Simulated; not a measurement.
# LiBr: a single-point run

Wanted: a converged single-point run for LiBr, and a check of what comes out. The structure is shown as the input types it.

The COD entry's cell or inner coordinates are ideal or old and differ from later refinements, so a difference from it is no clean test against experiment.

Computed with an electronic-structure code (DFT, PBE, all-electron LAPW, Dirac equation with spin-orbit coupling, unless a step's input says otherwise).

### Step 1. Starting point

Symmetry: Fm-3m, No. 225, cubic system. Conventional cell: a = 5.489 Å, b = 5.489 Å, c = 5.489 Å, α = 90.00°, β = 90.00°, γ = 90.00°. Li (site symmetry m-3m) is surrounded by 6 Br at 2.74 Å. Br (site symmetry m-3m) has 6 Li at 2.74 Å in its first shell of neighbours.

Coordinates:

```cif
data_structure
_symmetry_space_group_name_H-M 'P 1'
_symmetry_Int_Tables_number 1
_cell_length_a 3.8813
_cell_length_b 3.8813
_cell_length_c 3.8813
_cell_angle_alpha 60.000
_cell_angle_beta 60.000
_cell_angle_gamma 60.000
_cell_volume 41.34
loop_
_atom_site_label
_atom_site_type_symbol
_atom_site_fract_x
_atom_site_fract_y
_atom_site_fract_z
_atom_site_occupancy
Li1 Li 0.00000 0.00000 0.00000 1
Br1 Br 0.50000 0.50000 0.50000 1
```

### Step 2. The run

File input.yaml:

```yaml
crystal:
  lattice:
    - [0.0, 2.7445, 2.7445]
    - [2.7445, 0.0, 2.7445]
    - [2.7445, 2.7445, 0.0]
  atoms:
    - { symbol: Li, position: [0.0, 0.0, 0.0] }
    - { symbol: Br, position: [0.5, 0.5, 0.5] }
kpoints:
  mp_grid: { grid: [8, 8, 8] }
  band_path:
    path:
      - [0.0, 0.0, 0.0]
      - [0.5, 0.0, 0.5]
      - [0.625, 0.25, 0.625]
      - [0.375, 0.375, 0.75]
      - [0.0, 0.0, 0.0]
      - [0.5, 0.5, 0.5]
      - [0.5, 0.25, 0.75]
      - [0.5, 0.0, 0.5]
    npoints: 5
scf:
  occupations: { method: fermi_dirac, width: 0.03 }
  mixing: { algorithm: anderson, beta: 0.001, ndim: 1 }
  max_iter: 75
hamiltonian:
  xc: pbe
  pseudopotentials: { kind: all_electron, lapw: { basis_error: 0.001 } }
output:
  forces: true
  stress: true
  eigenvalues: true
magnetization:
  noncollinear: true
  spin_orbit: true
```

Command:

```bash
$ dft run input.yaml --threads 1 --pin off --max-ram 2048MiB --backend cpu --events-out ev --progress --plain --runs-dir out
```

What happens when this is run?

The run converged and reported no error. That alone doesn't make the input a sound one.

Look at the input: scf.mixing.algorithm is anderson; scf.mixing.beta is 0.001; scf.mixing.ndim is 1. The risk: mixing too weak. The residual crept for many cycles and then fell at once, which so weak a step can't do by itself: the program changed its mixing. Several mixing settings were changed at once, so this run can't tell how much each is to blame.

The test: delete scf.mixing.algorithm, scf.mixing.beta and scf.mixing.ndim (the default then holds).

Time and hardware: of two timed runs behind this (inputs of 2 atoms), the shorter took 37 s of wall time and the longer 2.4 min, on one thread of Arm Neoverse V1. The hosts were shared, so the times are rough. The program was a development build.
